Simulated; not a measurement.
The calculation used DFT PBE, scalar-relativistic, plane waves, PAW.

Plane waves to 420 eV, a k mesh through Γ of 8×8×8 on the computed 4-atom cell and Gaussian smearing (0.10 eV); no spin polarisation.

Structure with the computed forces (eV/Å) in the last three columns:

```xyz
4
Lattice="0.0000 4.5179 4.5179 4.5179 0.0000 4.5179 4.5179 4.5179 0.0000" Properties=species:S:1:pos:R:3:forces:R:3 pbc="T T T" pressure_GPa=-0.37
Sr    0.0000    0.0450    0.0000    0.0000   -0.0960    0.0000
Ca    2.2589    2.2589    2.2589    0.0000    0.0450    0.0000
Ca    6.7768    6.7768    6.7768    0.0000    0.0450    0.0000
Ca    4.5179    4.5179    4.5179    0.0000    0.0050    0.0000
```

Stress tensor (GPa, compression positive):

```
-0.37  0.00  0.00
 0.00 -0.37  0.00
 0.00  0.00 -0.37
```

The PBE single point behind this (4 atoms in its input) took 17 s on one thread (processor not recorded). The program was a development build.
